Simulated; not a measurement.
## Notes on YBi2IO4

```
Bi Y I O
1.0
     3.89258    0.00000    0.00000
     0.00000    3.89258    0.00000
     0.00000    0.00000    9.53946
Bi Y I O
2 1 1 4
Direct
  0.50000 0.50000 0.74140
  0.50000 0.50000 0.25860
  0.00000 0.00000 0.00000
  0.00000 0.00000 0.50000
  0.50000 0.00000 0.85800
  0.00000 0.50000 0.85800
  0.50000 0.00000 0.14200
  0.00000 0.50000 0.14200
```

The numbers come from plane-wave PAW DFT: r2SCAN, no spin polarisation, 500 eV, 7×7×3 Γ-centred k points, fermi-dirac occupations (width 0.1 eV). Nothing was relaxed.

Task: Metal or insulator? Give the gap.

Result: The gap is 1.99 eV, indirect (the least direct gap found is 2.43 eV). A semilocal functional usually gives too small a gap.

Task: Which atom feels the largest force, and which way?

Result: The largest is on Bi1 (and as large on other atoms): 0.37 eV/Å, components (0.00, 0.00, 0.37). It makes 60° with the line to a nearest neighbour, O5 at 2.24 Å.

Task: What is the character of the valence top and the conduction bottom?

Result: Within 0.7 eV of the edges, the states project mainly on I p (52 %) and O p (35 %) below the gap and on Bi p (74 %) above it.

Task: Which element gives electrons and which takes them?

Result: Bader charges in e: Y +2.29, Bi +1.82, I -0.64, O -1.32. In the mean Y gives up most and O takes most.

Origin: a database entry at a rescaled volume. Caveats: no spin-orbit coupling, which can shift this gap by tenths of an eV.

Time and hardware: the run behind this (8 atoms in its input) took 2.5 min (wall time) on one thread (processor not recorded). The program was a development build.
